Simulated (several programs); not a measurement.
Many methods on one cell: MgZnO2 (R-3m)

A 4-atom cell of MgZnO2 (R-3m) from a materials database, relaxed with r2SCAN in the unnamed code, was computed with several methods. The symmetry is R-3m (No. 166, trigonal); conventional cell a = 3.001 Å, c = 14.625 Å, 9.50 Å³ an atom. Mg is surrounded by 6 O at 2.10 Å; Zn is surrounded by 6 O at 2.14 Å; O is surrounded by 3 Mg at 2.10 Å and 3 Zn at 2.14 Å. The values are computed, spin-unpolarised, and not measurements.

```cif
data_structure
_symmetry_space_group_name_H-M 'R-3m:H'
_symmetry_Int_Tables_number 166
_cell_length_a 3.0007
_cell_length_b 3.0007
_cell_length_c 14.6249
_cell_angle_alpha 90.000
_cell_angle_beta 90.000
_cell_angle_gamma 120.000
_cell_volume 114.04
loop_
_atom_site_label
_atom_site_type_symbol
_atom_site_symmetry_multiplicity
_atom_site_Wyckoff_symbol
_atom_site_fract_x
_atom_site_fract_y
_atom_site_fract_z
_atom_site_occupancy
Mg1 Mg 3 a 0.00000 0.00000 0.00000 1
Zn1 Zn 3 b 0.66667 0.33333 0.83333 1
O1 O 6 c 0.33333 0.66667 0.91892 1
```

Gaps and times are for a single point on this cell; volume and bulk modulus come from each method's own relaxation or energy curve at fixed shape, which is too stiff where a cell has free coordinates or axes. Times are rough, from shared hosts (AMD EPYC 9R45; Arm Neoverse N1; Arm Neoverse V2), and each method has its own mesh and cell size. A double dagger marks a value from a curve with shape and coordinates held. Gaps from k meshes are read at a limited set of points (mesh, symmetry points, PBE's band edges), so each method's own least gap may be somewhat smaller. Minimal bases can be far off for gaps. Times of the plane-wave ladder aren't listed, since it ran on unlike processors and cards. GLLB-SC's gap includes the derivative discontinuity. d marks a direct gap, i an indirect one (no mark: not told apart), a dash a value that wasn't computed or didn't pass its checks.

| method | kind | gap (eV) | own volume (Å³/atom) | bulk modulus (GPa) | atoms computed | processor time |
| --- | --- | --- | --- | --- | --- | --- |
| PBEsol | semilocal | – | 9.53 | – | 4 | – |
| light PBE (260 eV and a coarse mesh) | light plane-wave | 2.59 i | – | – | 4 | 1.7 s |
| LDA | semilocal | 2.63 i | 9.17 | – | 4 | – |
| PBE | semilocal | 2.68 i | 9.89 | 157‡ | 4 | – |
| r2SCAN | semilocal | 3.38 i | 9.50 | 179‡ | 4 | – |
| PBE/SZV (CP2K) | small basis | 1.59 i | – | – | 4 | – |
| PBE/single zeta (GPAW) | small basis | 1.23 i | – | – | 4 | – |
| DDH-PBE0 | hybrid | 5.17 i | – | – | 4 | – |
| r2SCAN0 | hybrid | 5.71 i | – | – | 4 | – |
| PBE/DZVP (CP2K) | small basis | 2.61 i | – | – | 4 | – |
| PBE0 | hybrid | 5.19 i | – | – | 4 | – |
| HSE06 | hybrid | 4.47 i | 9.52 | – | 4 | – |
| GLLB-SC (GPAW) | model potential | 4.73 | – | – | 4 | – |
| Hartree-Fock | exact exchange | 13.76 i | – | – | 4 | – |

Against HSE06 (4.47 eV) and with closed or daggered gaps left aside, the nearest gap at the points sampled is that of GLLB-SC (GPAW) (+0.26 eV) and the farthest that of Hartree-Fock (+9.29 eV). HSE06 is only a yardstick of convenience: for gaps this wide it usually falls short of measured ones, so a larger value can be the better one.

Volumes against r2SCAN's: PBEsol +0.2 %, LDA -3.5 %, PBE +4.0 %, HSE06 +0.1 %.
